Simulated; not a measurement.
Crystal: SnSe2.

```xyz
3
Lattice="3.8110 0.0000 0.0000 -1.9055 3.3004 0.0000 0.0000 0.0000 6.1360" Properties=species:S:1:pos:R:3 pbc="T T T"
Sn    0.0000    0.0000    0.0000
Se    1.9055    1.1001    4.6081
Se    0.0000    2.2003    1.5279
```

* Program: an electronic-structure code
* Task: relaxation of cell and atoms
* Functional: r2SCAN
* Dispersion: D4
* Potentials or basis: all-electron LAPW, scalar-relativistic
* Basis error allowed: 0.002 eV/atom
* k mesh: 8 × 8 × 5
* Occupations: fermi-dirac, width 0.05 eV
* Spin: no spin polarisation

At the start: volume 25.73 Å³/atom.

Problem. How do energy, volume and symmetry change on relaxing?

Solution. Over 5 steps the energy falls by 10.4 meV/atom and the volume is 26.59 Å³/atom (+3.4 %); space group P-3m1 (No. 164, to 0.05 Å).

Step by step:
| step | energy change (eV) | largest force (eV/Å) | volume (Å³) |
| --- | --- | --- | --- |
| 1 | 0.0000 | 0.5216 | 77.18 |
| 2 | -0.0303 | 0.0505 | 79.69 |
| 3 | -0.0311 | 0.0051 | 79.64 |
| 4 | -0.0312 | 0.0035 | 79.77 |
| 5 | -0.0312 | 0.0035 | 79.77 |

Final structure:
```yaml
crystal:
  lattice:
    - [3.82930, 0.00000, 0.00000]
    - [-1.91465, 3.31627, 0.00000]
    - [0.00000, 0.00000, 6.28130]
  atoms:
    - { symbol: Sn, position: [0.00000, 0.00000, 0.00000] }
    - { symbol: Se, position: [0.66667, 0.33333, 0.74957] }
    - { symbol: Se, position: [0.33333, 0.66667, 0.25043] }
```

Time and hardware: the r2SCAN+D4 cell relaxation behind this (3 atoms in its input) needed 67 s (wall time) on 2 threads of Arm Neoverse V1, with a peak memory of 0.53 GiB. Command: `dft run input.yaml --threads 2 --pin off --max-ram 6144MiB --backend cpu --events-out ev --progress --plain --runs-dir out`. The host was shared, so the time is rough. The program was a development build.
